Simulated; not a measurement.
## PbClF, one cell by several methods

```xyz
6
Lattice="4.1062 0.0000 0.0000 0.0000 4.1062 0.0000 0.0000 0.0000 7.2264" Properties=species:S:1:pos:R:3 pbc="T T T"
Pb    2.0531    0.0000    1.4850
Pb    0.0000    2.0531    5.7414
Cl    2.0531    0.0000    4.6863
Cl    0.0000    2.0531    2.5401
F     0.0000    0.0000    0.0000
F     2.0531    2.0531    0.0000
```

Atom numbers follow the list: Pb1, Pb2, Cl3, Cl4, F5, F6.

Conventional cell: a = 4.106 Å, b = 4.106 Å, c = 7.226 Å, α = 90.00°, β = 90.00°, γ = 90.00°. Pb (atom 1) is surrounded by 4 F at 2.53 Å. Around Cl (atom 3) lie 5 Pb at 3.09 to 3.20 Å and 4 F at 3.27 Å. F (atom 5) is surrounded by 4 Pb at 2.53 Å and 4 F at 2.90 Å.

The cell is COD entry 1536802, as deposited and not checked against the literature; nothing was relaxed.

No spin–orbit coupling, which matters for the heavy atoms here.

Methods: DFT, PBE, PAW with the program's default frozen-core files, scalar-relativistic; DFT, PBE, all-electron PAW with datasets made for the crystal, scalar-relativistic; DFT, PBE, all-electron LAPW, scalar-relativistic.

For PAW: a Γ-centred 5×5×3 k mesh, Fermi–Dirac smearing of 0.01 eV, cutoff 420 eV, no spin polarisation. The crystal-made all-electron datasets (AE datasets) take a cutoff of 260 eV at this cell. LAPW targets a basis error of 0.5 meV/atom. The runs share mesh, smearing and spin set-up. Plane-wave (PAW) pressures include the program's estimate of the Pulay term.

Stress and pressure are positive in compression.

Levels count from the top of the valence band.

```
                      quantity     PAW  AE datasets    LAPW
                pressure (GPa)    2.39         2.40    2.39
               stress xx (GPa)    2.34         2.35    2.35
               stress zz (GPa)    2.49         2.49    2.49
        force on Pb1, z (eV/Å)   0.168        0.168   0.167
        force on Cl3, z (eV/Å)  -0.044       -0.044  -0.044
                 band gap (eV)   3.468        3.465   3.465
highest filled level at X (eV)  -0.091       -0.090  -0.091
  lowest empty level at X (eV)   4.490        4.488   4.488
highest filled level at Γ (eV)  -0.264       -0.263  -0.263
  lowest empty level at Γ (eV)   4.458        4.455   4.455
highest filled level at Z (eV)   0.000        0.000   0.000
  lowest empty level at Z (eV)   3.468        3.465   3.465
```

PAW's pressure differs from the LAPW value by about 0.01 GPa or less.

Timing: 3 timed runs behind this (inputs of 6 atoms) took 13 to 32 s of wall time each, on 2 threads (processor not recorded). The program was a development build.
